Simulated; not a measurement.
Theory: DFT PBE, scalar-relativistic, plane waves, PAW. Settings: cutoff 420 eV, Γ-centred meshes spaced at most about 0.3 Å⁻¹ (2π included), Gaussian smearing. No spin polarisation.

All energies are static (0 K, no zero-point motion).

Compare these two cells of SrO, each relaxed at this level.

A. Space group P6_3/mmc (No. 194), hexagonal, a = 3.577 Å, c = 6.243 Å. Sr has 6 O at 2.59 Å; around O lie 6 Sr at 2.59 Å.

B. Space group P6_3/mmc (No. 194), hexagonal, a = 4.290 Å, c = 5.183 Å. Sr has 5 O at 2.48–2.59 Å; O has 5 Sr at 2.48–2.59 Å.

Question: Which is lower in energy, and by how much?

Answer: B is lower, by 39 meV/atom. A has the anti-nickel arsenide type, space group P6_3/mmc (No. 194), 17.3 Å³/atom and a gap of 2.97 eV on its mesh; B has space group P6_3/mmc (No. 194), 20.7 Å³/atom and a gap of 2.61 eV. Counting O atoms around Sr (those within 1.25 times the shortest such distance or 1.15 times the sum of covalent radii), A has Sr 6 and B has Sr 5. The lower one is the more open, so pressure narrows the difference. Origin: A, reached from a Materials Project cell; B, reached from a Materials Project cell (its symmetry changed). The lowest form computed isn't among them: it has the rock salt type, space group Fm-3m (No. 225), 17.5 Å³/atom, is reached from a cell as deposited in COD and lies 51 meV/atom below the best shown.

Kohn–Sham gaps at this level usually fall short of measured ones. Some candidate types were left out of the draw beforehand, so a known form may be missing.
